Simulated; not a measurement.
# InPt3 (Yixunite) (Pm-3m): notebook

The runs below take InPt3 (Yixunite) through relaxation of cell and atoms, with PBEsol+D3(BJ)-ATM, PBEsol+D4.

All numbers are computed with an electronic-structure code; they aren't measurements. Logs are shortened: lines on timing, memory, paths and dates and some standing lists are left out, and cuts for length are marked.

## (1) The crystal as given

Symmetry: Pm-3m, No. 221, cubic system. Conventional cell: a = 3.988 Å, b = 3.988 Å, c = 3.988 Å, α = 90.00°, β = 90.00°, γ = 90.00°. Pt (site symmetry 4/mmm) has 8 Pt at 2.82 Å and 4 In at 2.82 Å as nearest neighbours. Around In (site symmetry m-3m) lie 12 Pt at 2.82 Å.

## (2) Relaxation of cell and atoms, PBEsol+D3(BJ)-ATM

input.yaml

```yaml
crystal:
  lattice:
    - [3.988, 0.0, 0.0]
    - [0.0, 3.988, 0.0]
    - [0.0, 0.0, 3.988]
  atoms:
    - { symbol: Pt, position: [0.5, 0.0, 0.5] }
    - { symbol: Pt, position: [0.0, 0.5, 0.5] }
    - { symbol: Pt, position: [0.5, 0.5, 0.0] }
    - { symbol: In, position: [0.0, 0.0, 0.0] }
hamiltonian:
  xc: pbesol
  pseudopotentials: { kind: paw }
  dispersion: d3bjatm
kpoints:
  mp_grid: { grid: [7, 7, 7] }
scf:
  occupations: { method: fermi_dirac, width: 0.05 }
output:
  forces: true
  stress: true
  eigenvalues: true
relax:
  f_tol: 0.01
  max_steps: 40
  cell: { stress_tol: 0.05 }
```

Potentials or basis: built-in PAW.

Launch:

```bash
dft run input.yaml --threads 2 --pin off --max-ram 5632MiB --backend cpu --events-out ev --progress --plain --runs-dir out
```

The program printed:

```text
Warning: RAYON_NUM_THREADS=2 ignored (pool sized by the plan → 2); use --threads N
Engine: dft, aarch64-unknown-linux-gnu
Pseudopotentials: kind: paw
Pseudopotential: Pt, paw, valence charge 18, recommended cutoff 420 eV (normal), Pt.paw
Pseudopotential: In, paw, valence charge 13, recommended cutoff 420 eV (normal), In.paw
Functional definition: PBEsol
  exchange = pbesol_x
  correlation = pbesol_c
Crystal: 4 atoms, lattice volume = 63.426 Å³
Basis set: ecut = 420 eV, 1237 PW (Γ), exchange–correlation on 54×54×54 points (8 copies of the dense FFT grid, shifted against one another)
Bands: 41, of which v1, the nominal top of the filled ones, is band 34 counted from 1 (33 counted from 0)
Symmetry: 48 space group operations
Space group: Pm-3m (ITA 221), of the structure as read, at distance tolerance 4.0e-5 Å
k-points: 20 of 343
Non-local potential: Pt, projectors of the file, l = 0: 3, l = 1: 2, l = 2: 2, l = 3: 1
Non-local potential: In, projectors of the file, l = 0: 2, l = 1: 2, l = 2: 2, l = 3: 2
PAW form: soft (Blöchl's): semilocal exchange-correlation on the pseudo side does not see the compensation charge
PAW frozen core: Pt, regenerated for the run's functional, and the local potential with it (the file was generated under x = pbe(κ = 0.804, μ = 0.2195149727645171), c = pbe(β = 0.06672455060314922))
PAW frozen core: In, regenerated for the run's functional, and the local potential with it (the file was generated under x = pbe(κ = 0.804, μ = 0.2195149727645171), c = pbe(β = 0.06672455060314922))
PAW one-centre angular grid: Pt, 590 points (default); XC on 64 Gauss nodes
PAW one-centre angular grid: In, 590 points (default); XC on 64 Gauss nodes
Initial density: superposition of atomic densities (neutral atoms: chi_scale 0, normalization atom), corrected by the library's trained network
Initial wavefunctions: pseudopotential atomic-orbital guess
Functional: x = pbesol(κ = 0.804, μ = 0.12345679012345678), c = pbesol(β = 0.046)
SCF iter   1: F=—  HF=-42680.767825 eV  |F-HF|=—  |Δ(HF+E_count)|=         —  Δρ=1.06e-2  dr2=7.74e-2  ethr=1.77e-3  ⟨swp⟩=6.2  Hψ=3021  notcnv=0  defer=2
preconditioner: auto → Kerker (q_TF=auto, 2.753 Å⁻¹)  [metal: Δε(μ)=0.048 eV  Ē_g=11.670 eV  σ=0.050 eV  W_gap=0.23  n_scr=26 (ndim 8)  ℏωp=30.6 eV  f_vac=0.000  D(μ)=3.31/eV (n_scr^D=26)]
SCF iter   2: F=—  HF=-42680.754989 eV  |F-HF|=—  |Δ(HF+E_count)|=   1.28e-2  Δρ=5.07e-3  dr2=2.01e-2  ethr=1.16e-4  ⟨swp⟩=1.9  Hψ=1012  notcnv=0  defer=24
SCF iter   3: F=—  HF=-42680.750432 eV  |F-HF|=—  |Δ(HF+E_count)|=   4.56e-3  Δρ=9.10e-4  dr2=6.02e-4  ethr=3.00e-5  ⟨swp⟩=2.0  Hψ=1029  notcnv=0  defer=24
SCF iter   4: F=—  HF=-42680.750294 eV  |F-HF|=—  |Δ(HF+E_count)|=   1.38e-4  Δρ=1.76e-4  dr2=4.24e-5  ethr=8.99e-7  ⟨swp⟩=2.6  Hψ=1252  notcnv=0  defer=24
SCF iter   5: F=—  HF=-42680.750305 eV  |F-HF|=—  |Δ(HF+E_count)|=   1.15e-5  Δρ=5.70e-5  dr2=1.76e-6  ethr=6.32e-8  ⟨swp⟩=2.2  Hψ=1122  notcnv=0  defer=24
SCF iter   6: F=—  HF=-42680.750305 eV  |F-HF|=—  |Δ(HF+E_count)|=   6.50e-7  Δρ=1.54e-5  dr2=2.01e-7  ethr=2.62e-9  ⟨swp⟩=2.0  Hψ=1038  notcnv=0  defer=24
SCF iter   7: F=-42680.750305 eV  HF=-42680.750305 eV  |F-HF|=3.38e-9  |Δ(HF+E_count)|=   5.94e-8  Δρ=4.35e-6  dr2=1.08e-8  ethr=1.49e-10  ⟨swp⟩=8.3  Hψ=3240  notcnv=0
SCF 1 converged in 7 iterations: F = -42680.750305 eV  dr2 = 1.08e-8
relax step   1: F+E_penalty+E_count = -42680.75030471 eV  Δ(F+E_penalty+E_count) = +0.000e0 eV  max|allowed force component| = 5.910e-29 eV/Å  Δτ_max = 0.0000 Å  P = -4.306 GPa  Ω = 63.426 Å³  (7 SCF iters, dr2 threshold 1.00e-7 eV, accepted)
Crystal: 4 atoms, lattice volume = 59.810 Å³
Basis set: ecut = 420 eV, 1189 PW (Γ), exchange–correlation on 54×54×54 points (8 copies of the dense FFT grid, shifted against one another)
Initial density: handed on by an earlier stage of this run
Initial wavefunctions: those handed on with the density
iter 1 solved again at ethr=4.14e-5 eV; its pass at ethr=3.10e-3 eV (dr2=2.77e-2 eV) is discarded
SCF iter   1: F=—  HF=-42680.692080 eV  |F-HF|=—  |Δ(HF+E_count)|=         —  Δρ=6.36e-3  dr2=2.84e-2  ethr=4.14e-5  ⟨swp⟩=1.7  Hψ=3725  notcnv=0
preconditioner: auto → Kerker (q_TF=auto, 2.780 Å⁻¹)  [metal: Δε(μ)=0.051 eV  Ē_g=12.260 eV  σ=0.050 eV  W_gap=0.24  n_scr=18 (ndim 8)  ℏωp=31.5 eV  f_vac=0.000  D(μ)=3.21/eV (n_scr^D=26)]
SCF iter   2: F=—  HF=-42680.687683 eV  |F-HF|=—  |Δ(HF+E_count)|=   4.40e-3  Δρ=3.31e-3  dr2=8.58e-3  ethr=4.14e-5  ⟨swp⟩=1.0  Hψ=820  notcnv=0
SCF iter   3: F=—  HF=-42680.685889 eV  |F-HF|=—  |Δ(HF+E_count)|=   1.79e-3  Δρ=5.77e-4  dr2=3.14e-4  ethr=1.28e-5  ⟨swp⟩=2.2  Hψ=1058  notcnv=0
SCF iter   4: F=—  HF=-42680.685811 eV  |F-HF|=—  |Δ(HF+E_count)|=   7.78e-5  Δρ=1.51e-4  dr2=2.14e-5  ethr=4.68e-7  ⟨swp⟩=2.4  Hψ=1186  notcnv=0
SCF iter   5: F=—  HF=-42680.685805 eV  |F-HF|=—  |Δ(HF+E_count)|=   5.92e-6  Δρ=3.79e-5  dr2=1.23e-6  ethr=3.20e-8  ⟨swp⟩=2.0  Hψ=1018  notcnv=0
SCF iter   6: F=-42680.685805 eV  HF=-42680.685805 eV  |F-HF|=2.56e-8  |Δ(HF+E_count)|=   3.81e-7  Δρ=1.10e-5  dr2=5.77e-8  ethr=5.97e-10  ⟨swp⟩=5.6  Hψ=3240  notcnv=0
SCF 2 converged in 6 iterations: F = -42680.685805 eV  dr2 = 5.77e-8
[... 42 lines left out ...]
SCF iter   6: F=-42680.766035 eV  HF=-42680.766035 eV  |F-HF|=1.46e-11  |Δ(HF+E_count)|=  7.28e-12  Δρ=2.31e-8  dr2=5.05e-13  ethr=1.00e-12  ⟨swp⟩=1.0  Hψ=820  notcnv=0
iter 7 did not close the SCF: its close was put off for the readings that it lacked (scf_convergence_deferred on its scf_iter line)
SCF iter   7: F=-42680.766035 eV  HF=-42680.766035 eV  |F-HF|=0.00e0  |Δ(HF+E_count)|=  2.91e-11  Δρ=4.15e-9  dr2=1.08e-14  ethr=1.00e-12  ⟨swp⟩=1.0  Hψ=820  notcnv=0
iter 8 did not close the SCF: its close was put off for the readings that it lacked (scf_convergence_deferred on its scf_iter line)
SCF iter   8: F=-42680.766035 eV  HF=-42680.766035 eV  |F-HF|=0.00e0  |Δ(HF+E_count)|=  7.28e-12  Δρ=9.57e-10  dr2=8.18e-16  ethr=1.00e-12  ⟨swp⟩=1.0  Hψ=820  notcnv=0
SCF iter   9: F=-42680.766035 eV  HF=-42680.766035 eV  |F-HF|=2.91e-11  |Δ(HF+E_count)|=    0.00e0  Δρ=2.59e-10  dr2=4.68e-17  ethr=1.00e-12  ⟨swp⟩=1.1  Hψ=1721  notcnv=0
SCF 5 converged in 9 iterations: F = -42680.766035 eV  dr2 = 4.68e-17
relax step   5: F+E_penalty+E_count = -42680.76603488 eV  Δ(F+E_penalty+E_count) = +5.681e-4 eV  max|allowed force component| = 6.153e-29 eV/Å  Δτ_max = 0.0000 Å  P = +0.021 GPa  Ω = 62.273 Å³  stress off target by 2.13e-2 GPa  SCF on the basis re-selected at this cell (its energy is not comparable with the rows above)  (9 SCF iters)
basis re-selected at this cell: Δ(F+E_penalty+E_count) = +5.681e-4 eV, ΔP = +0.006 GPa vs the last step (what re-selecting the basis moved, of the pressure what is left beyond the Pulay correction that the steps carried, after the strain that the cell walked since its last selection, with what the two solves' SCF thresholds leave and, on support functions, any second-order correction that the steps lacked; it is no measure of the basis error at this ecutwfc). This SCF's stress stands 2.13e-2 GPa from its target on what of the cell is left free (relax.cell.stress_tol is 5.00e-2 GPa) and its largest allowed force component is 6.15e-29 eV/Å (relax.f_tol is 1.00e-2 eV/Å): within both
SCF converged after 9 iterations
Free energy (F): -42680.766035 eV
Harris-Foulkes:  -42680.766035 eV  (|F-HF|=2.91e-11)
Internal energy: -42680.739337 eV  (E = F + TS)
E sigma→0 (E₀):  -42680.752686 eV
Entropy (-TS):   -0.026698 eV (-6.675 meV/atom)
Fermi energy:    21.301398 eV
--- Per-component energies (eV) ---
  E_band       = -367.887042
  E_kinetic    = 2165.470863
  E_local      = -5413.668798  (includes V_loc(G=0)·N_el)
  E_nonlocal   = 978.778342
  E_hartree    = 2046.503456
  E_xc         = -997.514516
  E_vxc        = -1011.291018  (∫ρ·V_xc dr)
  E_paw        = -32035.955886  (= ΣΔE_a)
  E_vpaw       = -1180.183932  (= ΣTr[D̂ρ^β])
  E_aug_tail   = 0.000590  (compensation charges beyond the density's cutoff)
  E_ewald      = -9423.030549
  E_disp       = -2.419685  (pairwise vdW)
  E_core_change = 1.096846  (= ΣΔE_core)
  E_smearing   = -0.026698  (= −TS)
  E_closure    = 0.000000  (closes the sum)
  Σ components = -42680.766035   (vs F -42680.766035, Δ=0.00e0)
--- Forces (eV/Å), atoms counted from 1 ---
  atom   1  Pt     0.00000000    -0.00000000     0.00000000
  atom   2  Pt    -0.00000000    -0.00000000     0.00000000
  atom   3  Pt     0.00000000    -0.00000000     0.00000000
  atom   4  In    -0.00000000     0.00000000     0.00000000
  max |Σ_I F_I| component: 9.05e-29 eV/Å
--- Stress (GPa, compression-positive) ---
        0.021308      -0.000000       0.000000
       -0.000000       0.021308      -0.000000
        0.000000      -0.000000       0.021308
  P = ⅓ Tr σ = 0.0213 GPa (0.213 kbar)
--- Band table (eV; the first three rows and the last of 20) ---
  k-point 0: bands = ["-76.9762", "-76.9476", "-76.9476", "-31.3162", "-31.3162", "-31.3162", "-31.1357", "-31.1357", "-31.1357", "-31.0296", "-31.0296", "-31.0296", "6.9420", "6.9420", "7.0114", "7.0114", "7.0114", "10.4610", "14.3824", "15.9258", "15.9258", "15.9258", "16.1464", "16.1464", "19.2068", "19.2068", "19.2068", "20.4468", "20.4468", "21.3277", "21.5248", "21.5248", "21.5248", "21.8223", "21.8223", "21.8223", "27.1999", "28.5356", "28.5356", "30.5437", "30.5437"]
  k-point 1: bands = ["-76.9750", "-76.9488", "-76.9476", "-31.3084", "-31.3084", "-31.3029", "-31.1379", "-31.1379", "-31.1362", "-31.0446", "-31.0355", "-31.0355", "6.9572", "6.9724", "7.0152", "7.0255", "7.0255", "10.7118", "14.5391", "15.9612", "15.9949", "16.0188", "16.0188", "16.3313", "18.8440", "18.8440", "19.1159", "20.0450", "20.4278", "20.7238", "20.7499", "20.7499", "21.1003", "21.8230", "22.9741", "22.9741", "27.0231", "28.4426", "29.2589", "30.6164", "30.6164"]
  k-point 2: bands = ["-76.9716", "-76.9522", "-76.9476", "-31.2882", "-31.2882", "-31.2650", "-31.1452", "-31.1452", "-31.1375", "-31.0861", "-31.0490", "-31.0490", "6.9912", "7.0237", "7.0411", "7.0575", "7.0575", "11.4447", "14.8211", "15.5294", "16.0476", "16.2534", "16.2534", "16.8532", "18.2705", "18.2705", "18.9078", "18.9120", "19.7981", "19.9216", "19.9216", "20.2062", "20.6417", "21.8245", "24.6366", "24.6366", "26.0891", "28.2200", "29.8567", "29.8567", "30.5688"]
  k-point 19: bands = ["-76.9580", "-76.9566", "-76.9566", "-31.4005", "-31.2761", "-31.2749", "-31.2749", "-31.0581", "-31.0581", "-31.0411", "-31.0402", "-31.0402", "6.9584", "6.9584", "6.9594", "7.1683", "7.1683", "13.3034", "15.1300", "15.4205", "15.4205", "17.5165", "17.5165", "17.7186", "18.0574", "18.4946", "18.4946", "19.3394", "19.3394", "19.3904", "19.9674", "19.9674", "20.8841", "21.3867", "21.6302", "21.6302", "24.9042", "25.7591", "25.7591", "26.6896", "34.9633"]
--- Relaxed structure (4 steps of the walk, 3 accepted, 1 SCFs on fresh bases) ---
  F+E_penalty+E_count = -42680.76603488 eV   max|allowed force component| = 6.153e-29 eV/Å   (the final SCF, on the basis selected at the relaxed cell)
  cell:  # Å, volume = 62.2734 Å³
    - [3.9637012238630085, 7.703719777548943e-34, 1.9259299443872354e-34]
    - [6.419766481290786e-34, 3.9637012238630085, 0.0]
    - [4.49383653690355e-34, 0.0, 3.9637012238630085]
  atoms:
    - { symbol: Pt, position: [0.49999999999999994, -2.4290085685317874e-47, 0.49999999999999994] }
    - { symbol: Pt, position: [-6.734297963548296e-47, 0.49999999999999994, 0.49999999999999994] }
    - { symbol: Pt, position: [0.49999999999999994, 0.49999999999999994, -8.697176366640005e-48] }
    - { symbol: In, position: [-2.8194942204222316e-47, -4.489458342862986e-48, 4.117719753963503e-48] }
```

Run time: 8.5 s. Hardware: 2 threads of Arm Neoverse V2, shared host; peak memory 0.37 GiB.

What came out:

```yaml
Free_energy: -42680.7660 eV
Relaxed_volume: 15.57 Å³/atom
Relaxed_cell: a = 3.964 Å, b = 3.964 Å, c = 3.964 Å, α = 90.00°, β = 90.00°, γ = 90.00°
Space_group_after_relaxing_to_0.05_Å: Pm-3m (No. 221)
Energy_gained_by_relaxing: 3.9 meV/atom
Ionic_steps: 4
Pressure_after_relaxing: 0.0 GPa
Band_gap_on_the_k_mesh: none (metal or under the smearing width)
```

The path:
| step | energy change (eV) | largest force (eV/Å) | volume (Å³) |
| --- | --- | --- | --- |
| 1 | 0.0000 | 0.0000 | 63.43 |
| 2 | -0.0161 | 0.0000 | 62.37 |
| 3 | -0.0163 | 0.0000 | 62.27 |
| 4 | -0.0157 | 0.0000 | 62.27 |

Final structure:
```xyz
4
Lattice="3.9637 0.0000 0.0000 0.0000 3.9637 0.0000 0.0000 0.0000 3.9637" Properties=species:S:1:pos:R:3 pbc="T T T"
Pt    1.9819    0.0000    1.9819
Pt    0.0000    1.9819    1.9819
Pt    1.9819    1.9819    0.0000
In    0.0000    0.0000    0.0000
```

Levels at points of the mesh, in eV from the Fermi level:
| k point | band 31 | band 32 | band 33 | band 34 | band 35 | band 36 |
| --- | --- | --- | --- | --- | --- | --- |
| (0.00, 0.00, 0.00) | 0.22 | 0.22 | 0.22 | 0.52 | 0.52 | 0.52 |

Caveat: the plane-wave basis is chosen anew once the cell has moved, so the energies of steps on either side of that aren't comparable; pairwise dispersion overbinds metals, which lowers pressure and volume; the PAW data sets come from PBE, with cores solved anew for the run's functional, which leaves a small shift of forces and pressure. The run has no spin-orbit coupling, so splittings on Pt are missing.

(Part 1 of 2 ends here.)
